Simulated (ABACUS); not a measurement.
# NbTe2 (P-3m1) in ABACUS: further runs

One crystal, NbTe2, is run at these levels: PBE; tasks: single point.

Everything below comes from runs of ABACUS 3.10.1. Logs are shortened: lines on timing, memory, paths and dates and some standing lists are left out, and cuts for length are marked.

### 1 The crystal as given

The structure is trigonal, space group P-3m1 (No. 164). The conventional cell has a = 3.720 Å, b = 3.720 Å, c = 7.148 Å, α = 90.00°, β = 90.00°, γ = 120.00°. Te (site symmetry 3m) is surrounded by 3 Nb at 2.81 Å. Nb (site symmetry -3m) is surrounded by 6 Te at 2.81 Å.

Measurements of this composition are mostly on another form, of space group No. 12.

### 2 Single point, PBE

File INPUT:

```
INPUT_PARAMETERS
suffix              NbTe2
calculation         scf
basis_type          lcao
pseudo_dir          ./
orbital_dir         ./
symmetry            1
dft_functional      pbe
ecutwfc             100
pseudo_rcut         10
nspin               1
nbands              28
ks_solver           genelpa
smearing_method     fd
smearing_sigma      0.00367493
scf_thr             1e-07
scf_nmax            100
mixing_type         broyden
mixing_beta         0.7
cal_force           1
cal_stress          1
out_mul             1
```

File STRU:

```
ATOMIC_SPECIES
Te 127.6000 Te.upf
Nb 92.9064 Nb.upf

NUMERICAL_ORBITAL
Te_confined-atom_8au_2s2p2d.orb
Nb_confined-atom_7au_3s2p2d1f.orb

LATTICE_CONSTANT
1.8897261246

LATTICE_VECTORS
3.7204640793 0.0000000000 0.0000000000
-1.8602320396 3.2220164065 0.0000000000
0.0000000000 0.0000000000 7.1482664684

ATOMIC_POSITIONS
Direct

Te
0.0
2
0.3333333333 0.6666666667 0.2543677700 1 1 1
0.6666666667 0.3333333333 0.7456322300 1 1 1

Nb
0.0
1
0.0000000000 0.0000000000 0.0000000000 1 1 1
```

File KPT:

```
K_POINTS
0
Gamma
8 8 4 0 0 0
```

Potentials or basis: PseudoDojo NC SR 0.4.1 PBE standard, DZP LCAO (the cutoffs set its grid).

Launch:

```console
> OMP_NUM_THREADS=1 mpirun -np 4 abacus > log
```

running log:

```text
ABACUS v3.10.1

               Atomic-orbital Based Ab-initio Computation at UStc

 ------------------------------------------------------------------------------------

 READING GENERAL INFORMATION
                           global_out_dir = OUT.NbTe2/
                           global_in_card = INPUT
                               pseudo_dir = ./
                              orbital_dir = ./
                                    DSIZE = 4
                                    GSIZE = 1

 READING UNITCELL INFORMATION
                                    ntype = 2
                  lattice constant (Bohr) = 1.88973
              lattice constant (Angstrom) = 1

 READING ATOM TYPE 1
                               atom label = Te
                      L=0, number of zeta = 2
                      L=1, number of zeta = 2
                      L=2, number of zeta = 2
             number of atom for this type = 2

 READING ATOM TYPE 2
                               atom label = Nb
                      L=0, number of zeta = 3
                      L=1, number of zeta = 2
                      L=2, number of zeta = 2
                      L=3, number of zeta = 1
             number of atom for this type = 1

                        TOTAL ATOM NUMBER = 3
DIRECT COORDINATES
    atom                   x                   y                   z     mag                  vx                  vy                  vz
taud_Te1            0.3333333333        0.6666666667        0.2543677700  0.0000        0.0000000000        0.0000000000        0.0000000000
taud_Te2            0.6666666667        0.3333333333        0.7456322300  0.0000        0.0000000000        0.0000000000        0.0000000000
taud_Nb1            0.0000000000        0.0000000000        0.0000000000  0.0000        0.0000000000        0.0000000000        0.0000000000

                          Volume (Bohr^3) = 578.259
                             Volume (A^3) = 85.689

 Lattice vectors: (Cartesian coordinate: in unit of a_0)
             +3.72046                  +0                  +0
             -1.86023            +3.22202                  +0
                   +0                  +0            +7.14827
 Reciprocal vectors: (Cartesian coordinate: in unit of 2 pi/a_0)
            +0.268784           +0.155182                  -0
                   -0           +0.310365                  -0
                   +0                  -0           +0.139894
 The esolver type has been set to : ksdft_lcao

                PAO radial cut off (Bohr) = 10

 Read in pseudopotential file is Te.upf
                     pseudopotential type = NC
          exchange-correlation functional = PBE
                 nonlocal core correction = 1
                        valence electrons = 16
                                     lmax = 2
                           number of zeta = 3
                     number of projectors = 6
[... 211 lines left out ...]
                         PeriodicBoundary = 1
                        Radius(unit:lat0) = 10.9
                                   glayer = [ 5, 5, 3 ]
                             glayer_minus = [ 4, 4, 2 ]

Find the coordinate range of the input atom(unit:lat0).
                                  min_tau = [ -22.3, -12.9, -14.3 ]
                                  max_tau = [ 24.2, 15, 19.6 ]
                                BoxNumber = [ 9, 9, 5 ]

 SETUP EXTENDED REAL SPACE GRID FOR GRID INTEGRATION
                          real space grid = [ 45, 45, 90 ]
                 big cell numbers in grid = [ 9, 9, 30 ]
             meshcell numbers in big cell = [ 5, 5, 3 ]
                        extended fft grid = [ 12, 12, 18 ]
                dimension of extened grid = [ 34, 34, 67 ]
                            UnitCellTotal = 75
              Atom number in sub-FFT-grid = 3
    Local orbitals number in sub-FFT-grid = 62
                                ParaV.nnr = 27309
                                 init_chg = atomic

 LCAO ALGORITHM --------------- ION=   1  ELEC=   1--------------------------------

 Density error is 0.0508427576845
----------------------------------------------------------
     Energy           Rydberg                 eV
----------------------------------------------------------
 E_KohnSham     -543.9624532986      -7400.9888629198
 E_Harris       -546.4624234355      -7435.0027016116
 E_Fermi        0.8431228282         11.4712745770
----------------------------------------------------------
[... 91 lines left out ...]
 Density error is 5.4915317653e-08
----------------------------------------------------------
     Energy           Rydberg                 eV
----------------------------------------------------------
 E_KohnSham     -544.0735070806      -7402.4998271397
 E_KS(sigma->0) -544.0727337453      -7402.4893053729
 E_Harris       -544.0735043459      -7402.4997899316
 E_band         -45.7350251862       -622.2569407054
 E_one_elec     -242.1475217606      -3294.5860525231
 E_Hartree      138.1884053936       1880.1497108866
 E_xc           -124.6316354161      -1695.7003927180
 E_Ewald        -315.4812086268      -4292.3420492515
 E_entropy(-TS) -0.0015466706        -0.0210435337
 E_descf        0.0000000000         0.0000000000
 E_exx          0.0000000000         0.0000000000
 E_Fermi        0.8084173398         10.9990821839
----------------------------------------------------------

 charge density convergence is achieved
 final etot is -7402.4998271 eV
 EFERMI = 10.999082184 eV

 STATE ENERGY(eV) AND OCCUPATIONS    NSPIN == 1
 1/35 kpoint (Cartesian) = 0.0000 0.0000 0.0000 (2431 pws)
       1       -44.5660     0.00781250
       2       -25.8436     0.00781250
       3       -25.8436     0.00781250
       4       -25.8407     0.00781250
       5       -25.8407     0.00781250
       6       -25.8086     0.00781250
[... 170 lines left out ...]
      27        14.3031    9.38778e-31
      28        17.6000    2.16970e-59

[... levels at 29 further k points ...]

 correction force for each atom along direction 1 is -1.85844e-14
 correction force for each atom along direction 2 is 1.73703e-15
 correction force for each atom along direction 3 is -2.11056e-14
------------------------------------------------------------------------------------------
 TOTAL-FORCE (eV/Angstrom)
------------------------------------------------------------------------------------------
                       Te1         0.0000000000         0.0000000000         0.3192722032
                       Te2         0.0000000000         0.0000000000        -0.3192722032
                       Nb1         0.0000000000         0.0000000000         0.0000000000
------------------------------------------------------------------------------------------

----------------------------------------------------------------
 TOTAL-STRESS (KBAR)
----------------------------------------------------------------
        10.7449403362        -0.0000000002         0.0000000000
        -0.0000000002        10.7449403365         0.0000000000
         0.0000000000         0.0000000000        19.3981590155
----------------------------------------------------------------
 TOTAL-PRESSURE: 13.629347 KBAR

 --------------------------------------------
 !FINAL_ETOT_IS -7402.4998271397134886 eV
 --------------------------------------------
```

Wall time 5.5 s (4 MPI ranks of INTEL XEON PLATINUM 8581C at 2.30GHz (Emerald Rapids), shared host); peak memory 0.48 GiB.

What came out:

| Quantity | Value |
| --- | --- |
| Free energy | -7402.4998 eV |
| Pressure | 1.4 GPa |
| Largest force | 0.319 eV/Å |
| Band gap on the k mesh | none (metal or under the smearing width) |
| Mulliken charges | Te -0.19; Nb +0.37 e |

Forces on the atoms (eV/Å):
```
Te   0.000  0.000  0.319
Te   0.000  0.000 -0.319
Nb   0.000  0.000  0.000
```

Stress tensor (GPa, compression positive):
```
1.07 0.00 0.00
0.00 1.07 0.00
0.00 0.00 1.94
```

Levels at points of the mesh, in eV from the Fermi level:
| k point | band 19 | band 20 | band 21 | band 22 | band 23 | band 24 | band 25 | band 26 | band 27 | band 28 |
| --- | --- | --- | --- | --- | --- | --- | --- | --- | --- | --- |
| (0.00, 0.00, 0.00) | -2.24 | -0.73 | -0.45 | -0.02 | -0.02 | 0.88 | 0.88 | 3.45 | 3.45 | 5.27 |
| (0.50, 0.50, 0.00) | -3.20 | -2.59 | -2.47 | -0.94 | -0.77 | 1.30 | 1.76 | 2.84 | 3.67 | 4.96 |
| (0.00, 0.00, 0.50) | -2.22 | -2.22 | -0.03 | -0.03 | 0.45 | 0.74 | 0.74 | 3.72 | 3.72 | 5.62 |
| (0.50, 0.50, 0.50) | -3.29 | -2.57 | -1.54 | -1.13 | -0.68 | 1.30 | 1.82 | 3.14 | 3.90 | 4.22 |

Caveat: the atomic orbitals were generated for these runs and aren't a published set; Mulliken charges move with the basis; this functional lacks dispersion, which binds the layers, so the pressure and a relaxed spacing across them are unreliable; the basis of atomic orbitals isn't converged, which shifts pressures, moduli and gaps.

### 3 Single point, PBE (atoms moved at random, drawn with an rms of 0.05 Å)

INPUT is that of step 2.

Edit STRU of step 2 so:

```diff
@@ -22,4 +22,4 @@
 2
-0.3333333333 0.6666666667 0.2543677700 1 1 1
-0.6666666667 0.3333333333 0.7456322300 1 1 1
+0.3342870000 0.6766620000 0.2511570000 1 1 1
+0.6759410000 0.3433960000 0.7412000000 1 1 1
 
@@ -28,2 +28,2 @@
 1
-0.0000000000 0.0000000000 0.0000000000 1 1 1
+0.0065970000 0.0032740000 -0.0000560000 1 1 1
```

KPT is that of step 2.

Potentials or basis: PseudoDojo NC SR 0.4.1 PBE standard, DZP LCAO (the cutoffs set its grid).

Launch:

```console
> OMP_NUM_THREADS=1 mpirun -np 4 abacus > log
```

It took 7.9 s on 4 MPI ranks of INTEL XEON PLATINUM 8581C at 2.30GHz (Emerald Rapids), shared host; peak memory 0.64 GiB.

It converged, with:

```yaml
Free_energy: -7402.4921 eV
Pressure: 1.2 GPa
Largest_force: 0.538 eV/Å
Band_gap_on_the_k_mesh: none (metal or under the smearing width)
Mulliken_charges: Te -0.18, -0.19; Nb +0.37 e
```

Forces on the atoms (eV/Å):
```
Te   0.162 -0.085  0.506
Te  -0.020 -0.070 -0.054
Nb  -0.142  0.156 -0.452
```

Stress tensor (GPa, compression positive):
```
 1.03 -0.25  0.58
-0.25  0.96 -0.04
 0.58 -0.04  1.69
```

Levels at points of the mesh, in eV from the Fermi level:
```csv
k point,band 20,band 21,band 22,band 23,band 24,band 25,band 26,band 27
"(0.00, 0.00, 0.00)",-0.76,-0.43,-0.04,-0.01,0.89,0.90,3.40,3.46
"(0.50, 0.00, 0.00)",-2.57,-2.47,-0.96,-0.73,1.31,1.76,2.82,3.66
"(0.00, 0.50, 0.00)",-2.59,-2.46,-0.94,-0.75,1.31,1.76,2.83,3.65
"(0.50, 0.50, 0.00)",-2.62,-2.44,-0.94,-0.78,1.30,1.76,2.83,3.64
"(0.00, 0.00, 0.50)",-2.19,-0.05,-0.02,0.44,0.76,0.76,3.69,3.73
"(0.50, 0.00, 0.50)",-2.58,-1.54,-1.13,-0.65,1.31,1.82,3.12,3.85
"(0.00, 0.50, 0.50)",-2.56,-1.56,-1.12,-0.66,1.31,1.82,3.12,3.89
"(0.50, 0.50, 0.50)",-2.54,-1.55,-1.14,-0.67,1.30,1.81,3.11,3.87
```

Caveat: the atomic orbitals were generated for these runs and aren't a published set; Mulliken charges move with the basis; the basis of atomic orbitals isn't converged, which shifts pressures, moduli and gaps.

### 4 Single point, PBE

INPUT is that of step 3.

File STRU:

```
ATOMIC_SPECIES
Te 127.6000 Te.upf
Nb 92.9064 Nb.upf

NUMERICAL_ORBITAL
Te_confined-atom_8au_1s1p1d.orb
Nb_confined-atom_7au_2s1p1d.orb

LATTICE_CONSTANT
1.8897261246

LATTICE_VECTORS
3.7204640793 0.0000000000 0.0000000000
-1.8602320396 3.2220164065 0.0000000000
0.0000000000 0.0000000000 7.1482664684

ATOMIC_POSITIONS
Direct

Te
0.0
2
0.3333333333 0.6666666667 0.2543677700 1 1 1
0.6666666667 0.3333333333 0.7456322300 1 1 1

Nb
0.0
1
0.0000000000 0.0000000000 0.0000000000 1 1 1
```

KPT is that of step 3.

Potentials or basis: PseudoDojo NC SR 0.4.1 PBE standard, SZ LCAO (the cutoffs set its grid).

Launch:

```console
> OMP_NUM_THREADS=1 mpirun -np 4 abacus > log
```

Wall time 2.8 s (4 MPI ranks of INTEL XEON PLATINUM 8581C at 2.30GHz (Emerald Rapids), shared host); peak memory 0.4 GiB.

The run converged, but some of its settings lie outside the range that counts as converged, so its numbers aren't taken as properties of the crystal.

Results:

| Item | Value |
| --- | --- |
| Free energy | -7400.4374 eV |
| Pressure | 4.1 GPa |
| Largest force | 0.802 eV/Å |
| Band gap on the k mesh | none (metal or under the smearing width) |
| Mulliken charges | Te -0.07; Nb +0.14 e |

Caveat: the atomic orbitals were generated for these runs and aren't a published set; Mulliken charges move with the basis; this functional lacks dispersion, which binds the layers, so the pressure and a relaxed spacing across them are unreliable; the basis of atomic orbitals isn't converged, which shifts pressures, moduli and gaps.
